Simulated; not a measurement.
**Size and volume across substitutions in Br**

The calculation used DFT PBEsol, scalar-relativistic, plane waves, PAW. Run with 420 eV cutoff, 8×8×4 k-mesh, Gaussian smearing of 0.02 eV, no spin polarisation.

The relaxed crystal:

```cif
data_structure
_symmetry_space_group_name_H-M 'P 1'
_symmetry_Int_Tables_number 1
_cell_length_a 4.1240
_cell_length_b 4.1240
_cell_length_c 8.5328
_cell_angle_alpha 90.000
_cell_angle_beta 90.000
_cell_angle_gamma 58.391
_cell_volume 123.59
loop_
_atom_site_label
_atom_site_type_symbol
_atom_site_fract_x
_atom_site_fract_y
_atom_site_fract_z
_atom_site_occupancy
Br1 Br 0.15413 0.84587 0.12009 1
Br2 Br 0.65413 0.34587 0.37991 1
Br3 Br 0.84587 0.15413 0.87991 1
Br4 Br 0.34587 0.65413 0.62009 1
```

The Br site (4 of 4 atoms in the primitive cell) was filled with other elements, and cell and atoms were relaxed; all kept the space group, which the relaxation cannot lower (axis ratios that it leaves free still change). L is the cube root of the primitive cell's volume, r the tabulated covalent radius (Cordero; sp³ for C, low spin for Mn, Fe and Co). The settings named are the parent's; mesh and smearing follow each cell.

Spin-orbit coupling is left out, which matters for the bands and energies of heavy elements.

```json
{"element": "F", "r (Å)": "0.57", "V (Å³/atom)": "17.58", "L (Å)": "4.127", "gap (eV)": "3.11", "ΔH_f (eV/atom)": "-0.016"}
{"element": "Br", "r (Å)": "1.20", "V (Å³/atom)": "30.90", "L (Å)": "4.981", "gap (eV)": "1.20", "ΔH_f (eV/atom)": "0.000"}
{"element": "I", "r (Å)": "1.39", "V (Å³/atom)": "39.69", "L (Å)": "5.415", "gap (eV)": "0.77", "ΔH_f (eV/atom)": "0.000"}
```

Energies of formation count from the elements' standard states in the same functional (gases as molecules, bromine and mercury as crystals, carbon as graphite, phosphorus as black phosphorus), at zero temperature and without zero-point motion.

Gaps are Kohn–Sham gaps over the whole zone.

Task: Estimate the volume per atom with Cl (r = 1.02 Å) from a straight line of L against r. How good is the estimate?

Result: Least squares gives L = 3.244 + 1.516 r (Å), with an rms miss of 0.061 Å, so L = 4.791 Å and V = L³/4 = 27.49 Å³/atom. The calculation gives 26.72 Å³/atom: the estimate is off by +2.9 % (0.045 Å in L), no more than the line's rms miss. One radius scale serves well here. Cl shares its group with F, Br, I, so it has as many valence electrons, though the shells beneath differ.

Task: And its gap and formation energy?

Result: Cl is gapped by 2.00 eV, with ΔH_f = -0.100 eV/atom, the lowest of this series. A negative value alone doesn't make it stable against other structures or compounds.

Cost: 5 runs of about 5.3 core-minutes in all, on Arm Neoverse V1 (shared hosts).